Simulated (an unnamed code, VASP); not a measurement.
# InAs: VASP beside the unnamed code, part 2 of 3

Aim: how closely do two programs agree when they are given the same cell, functional and k mesh? The cell is taken from a series of runs on this material, whose earlier steps may have relaxed, scaled, displaced or heated it; both programs get it as it stands.

VASP 6.6.1 and the unnamed code.

So far: The starting structure; the unnamed code: zone-centre phonons, LDA.

## 3. VASP: zone-centre phonons, LDA

Level of this step: LDA; plane waves and PAW (As, In_d) (VASP).

The same cell, functional (in two slightly different forms), mesh and smearing now go to VASP, with its own data sets.

Lines of VASP's logs that name or quote its potential files are left out.

INCAR

```
SYSTEM = InAs
PREC = Accurate
ENCUT = 500
EDIFF = 1E-08
NELM = 120
ISMEAR = 0
SIGMA = 0.015
LREAL = .FALSE.
ALGO = Normal
GGA = PW92
NBANDS = 15
LORBIT = 11
LWAVE = .FALSE.
LCHARG = .FALSE.
ISIF = 2
ISYM = 2
IBRION = 8
LASPH = .TRUE.
GGA_COMPAT = .FALSE.
EFERMI = MIDGAP
KPAR = 2
```

POSCAR

```
InAs
1.0
    0.0657587873      3.0182922360      3.0182922360
    3.0182922360      0.0657587873      3.0182922360
    3.0182922360      3.0182922360      0.0657587873
As In
1 1
Direct
    0.7518982492      0.7518982492      0.7518982492
    0.9981017508      0.9981017508      0.9981017508
```

KPOINTS

```
Points of the shifted mesh
1728
Reciprocal
 0.0416666667  0.0416666667  0.0416666667 1
 0.0416666667  0.0416666667  0.1250000000 1
 0.0416666667  0.0416666667  0.2083333333 1
 0.0416666667  0.0416666667  0.2916666667 1
 0.0416666667  0.0416666667  0.3750000000 1
 0.0416666667  0.0416666667  0.4583333333 1
 0.0416666667  0.0416666667  0.5416666667 1
 0.0416666667  0.0416666667  0.6250000000 1
 0.0416666667  0.0416666667  0.7083333333 1
 0.0416666667  0.0416666667  0.7916666667 1
 0.0416666667  0.0416666667  0.8750000000 1
 0.0416666667  0.0416666667  0.9583333333 1
 0.0416666667  0.1250000000  0.0416666667 1
 0.0416666667  0.1250000000  0.1250000000 1
 0.0416666667  0.1250000000  0.2083333333 1
 0.0416666667  0.1250000000  0.2916666667 1
 0.0416666667  0.1250000000  0.3750000000 1
 0.0416666667  0.1250000000  0.4583333333 1
 0.0416666667  0.1250000000  0.5416666667 1
 0.0416666667  0.1250000000  0.6250000000 1
 0.0416666667  0.1250000000  0.7083333333 1
 0.0416666667  0.1250000000  0.7916666667 1
 0.0416666667  0.1250000000  0.8750000000 1
 0.0416666667  0.1250000000  0.9583333333 1
 0.0416666667  0.2083333333  0.0416666667 1
 0.0416666667  0.2083333333  0.1250000000 1
 0.0416666667  0.2083333333  0.2083333333 1
 0.0416666667  0.2083333333  0.2916666667 1
 0.0416666667  0.2083333333  0.3750000000 1
 0.0416666667  0.2083333333  0.4583333333 1
 0.0416666667  0.2083333333  0.5416666667 1
 0.0416666667  0.2083333333  0.6250000000 1
 0.0416666667  0.2083333333  0.7083333333 1
 0.0416666667  0.2083333333  0.7916666667 1
 0.0416666667  0.2083333333  0.8750000000 1
 0.0416666667  0.2083333333  0.9583333333 1
 0.0416666667  0.2916666667  0.0416666667 1
 0.0416666667  0.2916666667  0.1250000000 1
 0.0416666667  0.2916666667  0.2083333333 1
 0.0416666667  0.2916666667  0.2916666667 1
 0.0416666667  0.2916666667  0.3750000000 1
 0.0416666667  0.2916666667  0.4583333333 1
 0.0416666667  0.2916666667  0.5416666667 1
 0.0416666667  0.2916666667  0.6250000000 1
 0.0416666667  0.2916666667  0.7083333333 1
 0.0416666667  0.2916666667  0.7916666667 1
 0.0416666667  0.2916666667  0.8750000000 1
 0.0416666667  0.2916666667  0.9583333333 1
 0.0416666667  0.3750000000  0.0416666667 1
 0.0416666667  0.3750000000  0.1250000000 1
 0.0416666667  0.3750000000  0.2083333333 1
 0.0416666667  0.3750000000  0.2916666667 1
 0.0416666667  0.3750000000  0.3750000000 1
 0.0416666667  0.3750000000  0.4583333333 1
 0.0416666667  0.3750000000  0.5416666667 1
 0.0416666667  0.3750000000  0.6250000000 1
 0.0416666667  0.3750000000  0.7083333333 1
 0.0416666667  0.3750000000  0.7916666667 1
 0.0416666667  0.3750000000  0.8750000000 1
 0.0416666667  0.3750000000  0.9583333333 1
 0.0416666667  0.4583333333  0.0416666667 1
 0.0416666667  0.4583333333  0.1250000000 1
 0.0416666667  0.4583333333  0.2083333333 1
 0.0416666667  0.4583333333  0.2916666667 1
 0.0416666667  0.4583333333  0.3750000000 1
 0.0416666667  0.4583333333  0.4583333333 1
 0.0416666667  0.4583333333  0.5416666667 1
 0.0416666667  0.4583333333  0.6250000000 1
 0.0416666667  0.4583333333  0.7083333333 1
 0.0416666667  0.4583333333  0.7916666667 1
 0.0416666667  0.4583333333  0.8750000000 1
 0.0416666667  0.4583333333  0.9583333333 1
 0.0416666667  0.5416666667  0.0416666667 1
 0.0416666667  0.5416666667  0.1250000000 1
 0.0416666667  0.5416666667  0.2083333333 1
 0.0416666667  0.5416666667  0.2916666667 1
 0.0416666667  0.5416666667  0.3750000000 1
 0.0416666667  0.5416666667  0.4583333333 1
 0.0416666667  0.5416666667  0.5416666667 1
 0.0416666667  0.5416666667  0.6250000000 1
 0.0416666667  0.5416666667  0.7083333333 1
 0.0416666667  0.5416666667  0.7916666667 1
 0.0416666667  0.5416666667  0.8750000000 1
 0.0416666667  0.5416666667  0.9583333333 1
 0.0416666667  0.6250000000  0.0416666667 1
 0.0416666667  0.6250000000  0.1250000000 1
 0.0416666667  0.6250000000  0.2083333333 1
 0.0416666667  0.6250000000  0.2916666667 1
 0.0416666667  0.6250000000  0.3750000000 1
 0.0416666667  0.6250000000  0.4583333333 1
 0.0416666667  0.6250000000  0.5416666667 1
 0.0416666667  0.6250000000  0.6250000000 1
 0.0416666667  0.6250000000  0.7083333333 1
 0.0416666667  0.6250000000  0.7916666667 1
 0.0416666667  0.6250000000  0.8750000000 1
 0.0416666667  0.6250000000  0.9583333333 1
 0.0416666667  0.7083333333  0.0416666667 1
 0.0416666667  0.7083333333  0.1250000000 1
 0.0416666667  0.7083333333  0.2083333333 1
 0.0416666667  0.7083333333  0.2916666667 1
 0.0416666667  0.7083333333  0.3750000000 1
 0.0416666667  0.7083333333  0.4583333333 1
 0.0416666667  0.7083333333  0.5416666667 1
 0.0416666667  0.7083333333  0.6250000000 1
 0.0416666667  0.7083333333  0.7083333333 1
 0.0416666667  0.7083333333  0.7916666667 1
 0.0416666667  0.7083333333  0.8750000000 1
 0.0416666667  0.7083333333  0.9583333333 1
 0.0416666667  0.7916666667  0.0416666667 1
 0.0416666667  0.7916666667  0.1250000000 1
 0.0416666667  0.7916666667  0.2083333333 1
 0.0416666667  0.7916666667  0.2916666667 1
[... 1390 lines left out ...]
 0.8750000000  0.4583333333  0.1250000000 1
 0.8750000000  0.4583333333  0.2083333333 1
 0.8750000000  0.4583333333  0.2916666667 1
 0.8750000000  0.4583333333  0.3750000000 1
 0.8750000000  0.4583333333  0.4583333333 1
 0.8750000000  0.4583333333  0.5416666667 1
 0.8750000000  0.4583333333  0.6250000000 1
 0.8750000000  0.4583333333  0.7083333333 1
 0.8750000000  0.4583333333  0.7916666667 1
 0.8750000000  0.4583333333  0.8750000000 1
 0.8750000000  0.4583333333  0.9583333333 1
 0.8750000000  0.5416666667  0.0416666667 1
 0.8750000000  0.5416666667  0.1250000000 1
 0.8750000000  0.5416666667  0.2083333333 1
 0.8750000000  0.5416666667  0.2916666667 1
 0.8750000000  0.5416666667  0.3750000000 1
 0.8750000000  0.5416666667  0.4583333333 1
 0.8750000000  0.5416666667  0.5416666667 1
 0.8750000000  0.5416666667  0.6250000000 1
 0.8750000000  0.5416666667  0.7083333333 1
 0.8750000000  0.5416666667  0.7916666667 1
 0.8750000000  0.5416666667  0.8750000000 1
 0.8750000000  0.5416666667  0.9583333333 1
 0.8750000000  0.6250000000  0.0416666667 1
 0.8750000000  0.6250000000  0.1250000000 1
 0.8750000000  0.6250000000  0.2083333333 1
 0.8750000000  0.6250000000  0.2916666667 1
 0.8750000000  0.6250000000  0.3750000000 1
 0.8750000000  0.6250000000  0.4583333333 1
 0.8750000000  0.6250000000  0.5416666667 1
 0.8750000000  0.6250000000  0.6250000000 1
 0.8750000000  0.6250000000  0.7083333333 1
 0.8750000000  0.6250000000  0.7916666667 1
 0.8750000000  0.6250000000  0.8750000000 1
 0.8750000000  0.6250000000  0.9583333333 1
 0.8750000000  0.7083333333  0.0416666667 1
 0.8750000000  0.7083333333  0.1250000000 1
 0.8750000000  0.7083333333  0.2083333333 1
 0.8750000000  0.7083333333  0.2916666667 1
 0.8750000000  0.7083333333  0.3750000000 1
 0.8750000000  0.7083333333  0.4583333333 1
 0.8750000000  0.7083333333  0.5416666667 1
 0.8750000000  0.7083333333  0.6250000000 1
 0.8750000000  0.7083333333  0.7083333333 1
 0.8750000000  0.7083333333  0.7916666667 1
 0.8750000000  0.7083333333  0.8750000000 1
 0.8750000000  0.7083333333  0.9583333333 1
 0.8750000000  0.7916666667  0.0416666667 1
 0.8750000000  0.7916666667  0.1250000000 1
 0.8750000000  0.7916666667  0.2083333333 1
 0.8750000000  0.7916666667  0.2916666667 1
 0.8750000000  0.7916666667  0.3750000000 1
 0.8750000000  0.7916666667  0.4583333333 1
 0.8750000000  0.7916666667  0.5416666667 1
 0.8750000000  0.7916666667  0.6250000000 1
 0.8750000000  0.7916666667  0.7083333333 1
 0.8750000000  0.7916666667  0.7916666667 1
 0.8750000000  0.7916666667  0.8750000000 1
 0.8750000000  0.7916666667  0.9583333333 1
 0.8750000000  0.8750000000  0.0416666667 1
 0.8750000000  0.8750000000  0.1250000000 1
 0.8750000000  0.8750000000  0.2083333333 1
 0.8750000000  0.8750000000  0.2916666667 1
 0.8750000000  0.8750000000  0.3750000000 1
 0.8750000000  0.8750000000  0.4583333333 1
 0.8750000000  0.8750000000  0.5416666667 1
 0.8750000000  0.8750000000  0.6250000000 1
 0.8750000000  0.8750000000  0.7083333333 1
 0.8750000000  0.8750000000  0.7916666667 1
 0.8750000000  0.8750000000  0.8750000000 1
 0.8750000000  0.8750000000  0.9583333333 1
 0.8750000000  0.9583333333  0.0416666667 1
 0.8750000000  0.9583333333  0.1250000000 1
 0.8750000000  0.9583333333  0.2083333333 1
 0.8750000000  0.9583333333  0.2916666667 1
 0.8750000000  0.9583333333  0.3750000000 1
 0.8750000000  0.9583333333  0.4583333333 1
 0.8750000000  0.9583333333  0.5416666667 1
 0.8750000000  0.9583333333  0.6250000000 1
 0.8750000000  0.9583333333  0.7083333333 1
 0.8750000000  0.9583333333  0.7916666667 1
 0.8750000000  0.9583333333  0.8750000000 1
 0.8750000000  0.9583333333  0.9583333333 1
 0.9583333333  0.0416666667  0.0416666667 1
 0.9583333333  0.0416666667  0.1250000000 1
 0.9583333333  0.0416666667  0.2083333333 1
 0.9583333333  0.0416666667  0.2916666667 1
 0.9583333333  0.0416666667  0.3750000000 1
 0.9583333333  0.0416666667  0.4583333333 1
 0.9583333333  0.0416666667  0.5416666667 1
 0.9583333333  0.0416666667  0.6250000000 1
 0.9583333333  0.0416666667  0.7083333333 1
 0.9583333333  0.0416666667  0.7916666667 1
 0.9583333333  0.0416666667  0.8750000000 1
 0.9583333333  0.0416666667  0.9583333333 1
 0.9583333333  0.1250000000  0.0416666667 1
 0.9583333333  0.1250000000  0.1250000000 1
 0.9583333333  0.1250000000  0.2083333333 1
 0.9583333333  0.1250000000  0.2916666667 1
 0.9583333333  0.1250000000  0.3750000000 1
 0.9583333333  0.1250000000  0.4583333333 1
 0.9583333333  0.1250000000  0.5416666667 1
 0.9583333333  0.1250000000  0.6250000000 1
 0.9583333333  0.1250000000  0.7083333333 1
 0.9583333333  0.1250000000  0.7916666667 1
 0.9583333333  0.1250000000  0.8750000000 1
 0.9583333333  0.1250000000  0.9583333333 1
 0.9583333333  0.2083333333  0.0416666667 1
 0.9583333333  0.2083333333  0.1250000000 1
 0.9583333333  0.2083333333  0.2083333333 1
 0.9583333333  0.2083333333  0.2916666667 1
 0.9583333333  0.2083333333  0.3750000000 1
 0.9583333333  0.2083333333  0.4583333333 1
 0.9583333333  0.2083333333  0.5416666667 1
 0.9583333333  0.2083333333  0.6250000000 1
 0.9583333333  0.2083333333  0.7083333333 1
 0.9583333333  0.2083333333  0.7916666667 1
 0.9583333333  0.2083333333  0.8750000000 1
 0.9583333333  0.2083333333  0.9583333333 1
 0.9583333333  0.2916666667  0.0416666667 1
 0.9583333333  0.2916666667  0.1250000000 1
 0.9583333333  0.2916666667  0.2083333333 1
 0.9583333333  0.2916666667  0.2916666667 1
 0.9583333333  0.2916666667  0.3750000000 1
 0.9583333333  0.2916666667  0.4583333333 1
 0.9583333333  0.2916666667  0.5416666667 1
 0.9583333333  0.2916666667  0.6250000000 1
 0.9583333333  0.2916666667  0.7083333333 1
 0.9583333333  0.2916666667  0.7916666667 1
 0.9583333333  0.2916666667  0.8750000000 1
 0.9583333333  0.2916666667  0.9583333333 1
 0.9583333333  0.3750000000  0.0416666667 1
 0.9583333333  0.3750000000  0.1250000000 1
 0.9583333333  0.3750000000  0.2083333333 1
 0.9583333333  0.3750000000  0.2916666667 1
 0.9583333333  0.3750000000  0.3750000000 1
 0.9583333333  0.3750000000  0.4583333333 1
 0.9583333333  0.3750000000  0.5416666667 1
 0.9583333333  0.3750000000  0.6250000000 1
 0.9583333333  0.3750000000  0.7083333333 1
 0.9583333333  0.3750000000  0.7916666667 1
 0.9583333333  0.3750000000  0.8750000000 1
 0.9583333333  0.3750000000  0.9583333333 1
 0.9583333333  0.4583333333  0.0416666667 1
 0.9583333333  0.4583333333  0.1250000000 1
 0.9583333333  0.4583333333  0.2083333333 1
 0.9583333333  0.4583333333  0.2916666667 1
 0.9583333333  0.4583333333  0.3750000000 1
 0.9583333333  0.4583333333  0.4583333333 1
 0.9583333333  0.4583333333  0.5416666667 1
 0.9583333333  0.4583333333  0.6250000000 1
 0.9583333333  0.4583333333  0.7083333333 1
 0.9583333333  0.4583333333  0.7916666667 1
 0.9583333333  0.4583333333  0.8750000000 1
 0.9583333333  0.4583333333  0.9583333333 1
 0.9583333333  0.5416666667  0.0416666667 1
 0.9583333333  0.5416666667  0.1250000000 1
 0.9583333333  0.5416666667  0.2083333333 1
 0.9583333333  0.5416666667  0.2916666667 1
 0.9583333333  0.5416666667  0.3750000000 1
 0.9583333333  0.5416666667  0.4583333333 1
 0.9583333333  0.5416666667  0.5416666667 1
 0.9583333333  0.5416666667  0.6250000000 1
 0.9583333333  0.5416666667  0.7083333333 1
 0.9583333333  0.5416666667  0.7916666667 1
 0.9583333333  0.5416666667  0.8750000000 1
 0.9583333333  0.5416666667  0.9583333333 1
 0.9583333333  0.6250000000  0.0416666667 1
 0.9583333333  0.6250000000  0.1250000000 1
 0.9583333333  0.6250000000  0.2083333333 1
 0.9583333333  0.6250000000  0.2916666667 1
 0.9583333333  0.6250000000  0.3750000000 1
 0.9583333333  0.6250000000  0.4583333333 1
 0.9583333333  0.6250000000  0.5416666667 1
 0.9583333333  0.6250000000  0.6250000000 1
 0.9583333333  0.6250000000  0.7083333333 1
 0.9583333333  0.6250000000  0.7916666667 1
 0.9583333333  0.6250000000  0.8750000000 1
 0.9583333333  0.6250000000  0.9583333333 1
 0.9583333333  0.7083333333  0.0416666667 1
 0.9583333333  0.7083333333  0.1250000000 1
 0.9583333333  0.7083333333  0.2083333333 1
 0.9583333333  0.7083333333  0.2916666667 1
 0.9583333333  0.7083333333  0.3750000000 1
 0.9583333333  0.7083333333  0.4583333333 1
 0.9583333333  0.7083333333  0.5416666667 1
 0.9583333333  0.7083333333  0.6250000000 1
 0.9583333333  0.7083333333  0.7083333333 1
 0.9583333333  0.7083333333  0.7916666667 1
 0.9583333333  0.7083333333  0.8750000000 1
 0.9583333333  0.7083333333  0.9583333333 1
 0.9583333333  0.7916666667  0.0416666667 1
 0.9583333333  0.7916666667  0.1250000000 1
 0.9583333333  0.7916666667  0.2083333333 1
 0.9583333333  0.7916666667  0.2916666667 1
 0.9583333333  0.7916666667  0.3750000000 1
 0.9583333333  0.7916666667  0.4583333333 1
 0.9583333333  0.7916666667  0.5416666667 1
 0.9583333333  0.7916666667  0.6250000000 1
 0.9583333333  0.7916666667  0.7083333333 1
 0.9583333333  0.7916666667  0.7916666667 1
 0.9583333333  0.7916666667  0.8750000000 1
 0.9583333333  0.7916666667  0.9583333333 1
 0.9583333333  0.8750000000  0.0416666667 1
 0.9583333333  0.8750000000  0.1250000000 1
 0.9583333333  0.8750000000  0.2083333333 1
 0.9583333333  0.8750000000  0.2916666667 1
 0.9583333333  0.8750000000  0.3750000000 1
 0.9583333333  0.8750000000  0.4583333333 1
 0.9583333333  0.8750000000  0.5416666667 1
 0.9583333333  0.8750000000  0.6250000000 1
 0.9583333333  0.8750000000  0.7083333333 1
 0.9583333333  0.8750000000  0.7916666667 1
 0.9583333333  0.8750000000  0.8750000000 1
 0.9583333333  0.8750000000  0.9583333333 1
 0.9583333333  0.9583333333  0.0416666667 1
 0.9583333333  0.9583333333  0.1250000000 1
 0.9583333333  0.9583333333  0.2083333333 1
 0.9583333333  0.9583333333  0.2916666667 1
 0.9583333333  0.9583333333  0.3750000000 1
 0.9583333333  0.9583333333  0.4583333333 1
 0.9583333333  0.9583333333  0.5416666667 1
 0.9583333333  0.9583333333  0.6250000000 1
 0.9583333333  0.9583333333  0.7083333333 1
 0.9583333333  0.9583333333  0.7916666667 1
 0.9583333333  0.9583333333  0.8750000000 1
 0.9583333333  0.9583333333  0.9583333333 1
```

Potentials, in the order of the species: As and In_d (LDA family, release 64).

Launch:

```console
mpirun -np 2 vasp_std
```

The program printed:

```text
[banner, memory and clock lines left out]
running    2 mpi-ranks, on    1 nodes
 distrk:  each k-point on    1 cores,    2 groups
 distr:  one band on    1 cores,    1 groups

 POSCAR found type information on POSCAR AsIn
 POSCAR found :  2 types and       2 ions
|                                                                             |
|               ----> ADVICE to this user running VASP <----                  |
|                                                                             |
|     You enforced a specific xc type in the INCAR file but a different       |
|     [... a line on the potential file left out ...]
|     I HOPE YOU KNOW WHAT YOU ARE DOING!                                     |
|                                                                             |

 LDA part: xc-table for (Slater(with rela. corr.)+PW92), standard interpolation
 POSCAR, INCAR and KPOINTS ok, starting setup
 FFT: planning ... GRIDC
 FFT: planning ... GRID_SOFT
 FFT: planning ... GRID
 WAVECAR not read
 entering main loop
       N       E                     dE             d eps       ncg     rms          rms(c)
DAV:   1     0.112281869605E+03    0.11228E+03   -0.82436E+03 52067   0.128E+03
DAV:   2    -0.152358679612E+01   -0.11381E+03   -0.10944E+03 56047   0.303E+02
DAV:   3    -0.913349566652E+01   -0.76099E+01   -0.75642E+01 66631   0.797E+01
DAV:   4    -0.932697368457E+01   -0.19348E+00   -0.19342E+00 63336   0.141E+01
DAV:   5    -0.933582190139E+01   -0.88482E-02   -0.88480E-02 78219   0.261E+00    0.498E+00
DAV:   6    -0.905002017878E+01    0.28580E+00   -0.38881E-01 81955   0.115E+01    0.275E+00
DAV:   7    -0.900762049221E+01    0.42400E-01   -0.12195E-01 71722   0.335E+00    0.691E-01
DAV:   8    -0.900428673019E+01    0.33338E-02   -0.13130E-02 68666   0.141E+00    0.252E-01
DAV:   9    -0.900415413046E+01    0.13260E-03   -0.82844E-04 66795   0.252E-01    0.160E-01
DAV:  10    -0.900417058119E+01   -0.16451E-04   -0.13847E-04 78051   0.215E-01    0.736E-02
DAV:  11    -0.900417271905E+01   -0.21379E-05   -0.42770E-05 81212   0.128E-01    0.412E-02
DAV:  12    -0.900417026151E+01    0.24575E-05   -0.58516E-06 78108   0.324E-02    0.621E-03
DAV:  13    -0.900417033197E+01   -0.70467E-07   -0.78109E-07 65343   0.568E-03    0.894E-04
DAV:  14    -0.900417032630E+01    0.56746E-08   -0.31458E-08 67907   0.195E-03
   1 F= -.90041703E+01 E0= -.90041703E+01  d E =-.265022E-48
 Linear response reoptimize wavefunctions to high precision
DAV:   1    -0.900417032607E+01    0.22601E-09   -0.40426E-09 56128   0.108E-03
DAV:   2    -0.900417032615E+01   -0.81400E-10   -0.82511E-10 36721   0.223E-04
 Linear response DOF=           2
 Linear response progress:
  Degree of freedom:   1/  2
       N       E                     dE             d eps       ncg     rms          rms(c)
RMM:   1    -0.476950524841E-01   -0.47695E-01    0.63406E-02109368   0.162E+00
RMM:   2    -0.453452455423E-01    0.23498E-02    0.14977E-03 81467   0.603E-01    0.113E-01
RMM:   3    -0.460568901214E-01   -0.71164E-03   -0.20567E-03 95201   0.256E-01    0.487E-02
RMM:   4    -0.462315444873E-01   -0.17465E-03   -0.16106E-04 97146   0.855E-02    0.109E-02
RMM:   5    -0.462630182510E-01   -0.31474E-04   -0.19097E-05100999   0.320E-02    0.499E-03
RMM:   6    -0.462465527918E-01    0.16465E-04   -0.21033E-06 98369   0.866E-03    0.160E-03
RMM:   7    -0.462455397386E-01    0.10131E-05   -0.25283E-07108080   0.289E-03    0.121E-03
RMM:   8    -0.462457304804E-01   -0.19074E-06   -0.48738E-08102803   0.116E-03    0.783E-04
RMM:   9    -0.462463060439E-01   -0.57556E-06   -0.13538E-08 97885   0.445E-04    0.876E-05
RMM:  10    -0.462464178341E-01   -0.11179E-06    0.35790E-08107265   0.182E-04    0.899E-05
RMM:  11    -0.462464078655E-01    0.99685E-08   -0.47024E-08110514   0.750E-05    0.286E-05
 first order change of Fermi-energy   0.36604E+00
 force on displaced ion       1 direction 1 :  -8.342   0.072   0.072
 Linear response progress:
  Degree of freedom:   2/  2
       N       E                     dE             d eps       ncg     rms          rms(c)
RMM:   1    -0.235186085680E+00   -0.23519E+00   -0.77982E-02 70000   0.500E+00
RMM:   2    -0.237732752443E+00   -0.25467E-02   -0.14308E-02 88266   0.108E+00    0.807E-02
RMM:   3    -0.237716937567E+00    0.15815E-04   -0.16651E-03 95791   0.334E-01    0.401E-02
RMM:   4    -0.237544300303E+00    0.17264E-03   -0.14800E-04 97902   0.109E-01    0.207E-02
RMM:   5    -0.237509493532E+00    0.34807E-04   -0.33942E-05103048   0.408E-02    0.783E-03
RMM:   6    -0.237511014989E+00   -0.15215E-05   -0.59973E-06102653   0.137E-02    0.190E-03
RMM:   7    -0.237520404351E+00   -0.93894E-05   -0.26328E-06103519   0.411E-03    0.761E-04
RMM:   8    -0.237519511543E+00    0.89281E-06    0.39461E-08103265   0.173E-03    0.412E-04
RMM:   9    -0.237518554617E+00    0.95693E-06   -0.23273E-08104468   0.789E-04    0.111E-04
RMM:  10    -0.237518280828E+00    0.27379E-06    0.18768E-07106768   0.340E-04    0.356E-05
RMM:  11    -0.237518287745E+00   -0.69172E-08    0.71102E-08104519   0.176E-04    0.145E-05
 first order change of Fermi-energy  -0.36605E+00
 force on displaced ion       2 direction 1 :  -8.345   0.076   0.076
 Linear response finished
```

(Part 2 of 3 ends here.)

[Lines on the potential files, build, host, timing and source positions are cut from VASP's logs without a mark.]

[Logs are printed without paths, hosts, clocks, repeated set-up lines and the standing remarks that a program may print on its own settings, such as how far it seeks lower states.]

[Hosts, paths, dates, database ids (printed as entryN), source tags and the programs' standing remarks are cut or masked in the printed files.]

[VASP runs that did not converge can be left out without a line of their own.]
